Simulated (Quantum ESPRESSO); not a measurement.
Runs of Quantum ESPRESSO 7.5 on SiC (Moissanite 3C). Symmetry: F-43m, No. 216, cubic system. The conventional cell has a = 4.358 Å, b = 4.358 Å, c = 4.358 Å, α = 90.00°, β = 90.00°, γ = 90.00°. Around Si (site symmetry -43m) lie 4 C at 1.89 Å. Around C (site symmetry -43m) lie 4 Si at 1.89 Å. 

```tsv
task	level	potentials or basis	cell	k mesh	form of the LDA correlation	pressure (GPa)
dielectric tensor	BLYP	GBRV 1.5 PBE	as given	8 × 8 × 8, shifted	-	8.8
phonons	BLYP	GBRV 1.5 PBE	relaxed	6 × 6 × 6, shifted	-	0.0
dielectric tensor	PBEsol	GBRV 1.5 PBEsol	as given	8 × 8 × 8, shifted	-	-0.2
phonons	WC	GBRV 1.5 PBE	relaxed	6 × 6 × 6, shifted	-	0.0
dielectric tensor	LDA	GBRV 1.5 LDA	as given	8 × 8 × 8, shifted	PZ81	(a)
```

Alike in all rows: no spin polarisation; cutoff (eV) 612; smearing fermi-dirac 0.05 eV.

Question: Fill in the values left out.

Answer: (a) -4.5.

Caveats: the potentials were made for another functional, which shifts forces and pressure (some runs); the cell is more than 3 GPa from zero pressure, which shifts response properties (some runs); before the sum rule the acoustic modes lie tens of cm⁻¹ from zero, a sign that the density grid also shifts the optical modes (some runs).

Runs at the PBE level aren't shown here.

Cost: 5 timed runs behind this needed 40 to 59 s of wall time each (median 43 s), on one thread of Arm Neoverse V1 or Arm Neoverse V2. For example: WC phonon run, 53 s; BLYP phonon run, 59 s. The times give a sense of scale, and aren't a controlled comparison. The hosts were shared with other jobs.
